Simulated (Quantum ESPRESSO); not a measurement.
The system is LuP.

```
Lu P
1.0
     0.00000    2.76186    2.76186
     2.76186    0.00000    2.76186
     2.76186    2.76186    0.00000
Lu P
1 1
Direct
  0.00000 0.00000 0.00000
  0.50000 0.50000 0.50000
```

The cell comes from a database or a generator and needn't be the stable form of this composition.

```yaml
Program: Quantum ESPRESSO 7.5
Task: single point
Functional: PBE
Potentials_or_basis: SSSP 1.3 efficiency PBE
Cutoff: 748 eV
Density_cutoff: 5987 eV
k_mesh: 8 × 8 × 8
Occupations: fermi-dirac, width 0.05 eV
Spin: no spin polarisation
```

On this cell: pressure 0.1 GPa; largest force zero by symmetry; band gap on the k mesh none (metal or under the smearing width).

The same run follows on a disturbed copy (atoms moved at random, drawn with an rms of 0.05 Å):

```
CELL_PARAMETERS angstrom
0.00000 2.76186 2.76186
2.76186 0.00000 2.76186
2.76186 2.76186 0.00000
ATOMIC_POSITIONS crystal
Lu 0.98009 0.00354 0.01725
P 0.48992 0.50097 0.49675
```

**Question.** What changes?

**Answer.** The energy (extrapolated to zero smearing) moves by +7.8 meV/atom; pressure 0.3 GPa; largest force 0.425 eV/Å; band gap on the k mesh none (metal or under the smearing width).

Forces in eV/Å, atoms in the order of the input:
```
Lu  -0.372 -0.170  0.115
P    0.372  0.170 -0.115
```

Stress tensor (GPa, compression positive):
```
 0.63 -0.08  0.05
-0.08  0.22  0.03
 0.05  0.03  0.16
```

Timing: of two timed runs behind this (PBE single point; inputs of 2 atoms), the shorter took 42 s of wall time and the longer 2.5 min, on one thread of Intel Xeon 6975P-C (Granite Rapids). Launch command: `OMP_NUM_THREADS=1 pw.x -in pw.in > pw.out`. The hosts were shared with other jobs.
